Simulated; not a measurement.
BaO: convergence with xc grid

Input of the first run (xc grid 1); the others differ in this setting and in those tied to it:

The input input.yaml:

```yaml
crystal:
  lattice:
    - [0.0, 2.75, 2.75]
    - [2.75, 0.0, 2.75]
    - [2.75, 2.75, 0.0]
  atoms:
    - { symbol: Ba, position: [0.0, 0.0, 0.0] }
    - { symbol: O, position: [0.5, 0.5, 0.5] }
kpoints:
  mp_grid: { grid: [8, 8, 8] }
scf:
  occupations: { method: fermi_dirac, width: 0.05 }
hamiltonian:
  xc: pbesol
  pseudopotentials: { kind: all_electron, lapw: { basis_error: 0.001 } }
output:
  forces: true
  stress: true
  eigenvalues: true
basis:
  xc_grid: 1
```

Potentials or basis: all-electron LAPW, scalar-relativistic.

Command:

```sh
$ dft run input.yaml --threads 1 --pin off --max-ram 3072MiB --backend cpu --events-out ev --progress --plain --runs-dir out
```

Hardware: 1 thread of Arm Neoverse V2, on a shared host.

| xc grid | energy less the tightest run, at zero smearing (meV/atom) | SCF cycles | CPU time (s) | peak memory (GiB) |
| --- | --- | --- | --- | --- |
| 1 | 0.00 | 8 | 4.4 | 0.25 |
| 2 | 0.00 | 8 | 4.4 | 0.25 |
| 3 | 0.00 | 8 | 4.5 | 0.26 |
| 4 | 0.00 | 8 | 4.8 | 0.26 |

Against the tightest run, the energy stays within 1 meV/atom from 1 on. The tightest run that finished is the yardstick and may itself not be fully converged.

Caveat, for the tightest run too: spin-orbit coupling is left out, which moves the levels of the heavy elements.
